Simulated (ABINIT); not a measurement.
Runs of ABINIT 10.8.3 (patched build) on MnO. The structure is cubic, space group Fm-3m (No. 225). The conventional cell has a = 4.448 Å, b = 4.448 Å, c = 4.448 Å, α = 90.00°, β = 90.00°, γ = 90.00°. Around Mn (site symmetry m-3m) lie 6 O at 2.22 Å. Around O (site symmetry m-3m) lie 6 Mn at 2.22 Å. The cell is a database's computed one.

```tsv
task	level	potentials or basis	U	cell	k mesh	cutoff (eV)	bands in the sums	broadening (eV)	scissor shift (eV)	tensor components	cell freedom (optcell)	mesh quality	gap on the mesh (eV)	pressure (GPa)	moment (μB)	relaxed volume (Å³/atom)
optical spectrum	WC	PseudoDojo NC SR PBEsol v0.4.1 standard	-	as given	6 × 6 × 6, with 4 shifts	1143	18	0.15	0	[11]	-	not flagged	-	-6.8	4.84	-
relaxation of cell and atoms	LDA	PseudoDojo NC SR LDA v0.4.1 standard	-	relaxed	8 × 8 × 8	1306	-	-	-	-	2	not flagged	none	0.0	3.99	9.31
Hubbard U by linear response	PW91+U	JTH PAW PBE v2.0	Mn d U = 0 eV	as given	5 × 5 × 5	707	-	-	-	-	-	coarse	none	1.1	4.86	-
Hund's J by linear response	LDA+U	JTH PAW LDA v2.0	Mn d U = 4 eV	as given	5 × 5 × 5	707	-	-	-	-	-	coarse	0.25	-5.3	5.00	-
optical spectrum	LDA	PseudoDojo NC SR LDA v0.4.1 standard	-	as given	6 × 6 × 6, with 4 shifts	1252	16	0.2	0	[11]	-	not flagged	-	-17.2	(c)	-
relaxation of cell and atoms	LDA	JTH PAW LDA v2.0	-	relaxed	8 × 8 × 8	707	-	-	-	-	2	not flagged	none	0.0	3.93	9.33
single point	PBEsol	PseudoDojo NC SR PBEsol v0.4.1 standard	-	as given	8 × 8 × 8	1143	-	-	-	-	-	not flagged	none	-8.4	(a)	-
Hund's J by linear response	LDA-PZ+U	JTH PAW LDA v2.0	Mn d U = 2 eV	as given	5 × 5 × 5	707	-	-	-	-	-	coarse	none	(b)	4.92	-
```

Alike in all rows: spin collinear, ferromagnetic start; smearing fermi-dirac 0.05 eV.

Question: Estimate the missing entries.

Answer: (a) 4.81; (b) -8.6; (c) 4.59.

Caveats: some runs use coarse meshes; a cell with one magnetic atom can't hold antiferromagnetic order, which such compounds often take; semilocal functionals often make such compounds metallic where correlation or magnetic order opens a gap, which also shifts bond lengths (some runs); the shifted atom has its images in every cell, so this scalar value isn't converged in cell size and belongs to these projectors alone (some runs); the intraband (Drude) term is left out (some runs); spectra need much finer meshes, so this one isn't converged (some runs); the volume moved by over 15 % (some runs); the potentials were made for another functional, which shifts forces and pressure (some runs).

A k mesh can miss the band edges.

A gap of «none» marks a metal or a gap under the smearing width.

Not every run made on this cell is shown here.

Cost: 8 timed runs behind this (inputs of 2 atoms) took 36 s to 6.2 min of wall time each (median 4.2 min), on 1 to 4 threads or MPI ranks of various AMD EPYC, Arm Neoverse and Intel Xeon processors. Among them: PBEsol single point, 36 s on one thread; LDA cell relaxation (2 runs), 55 s to 3.2 min each on 4 MPI ranks. Each time covers all that its run computed. The hosts were shared, so the times are rough.
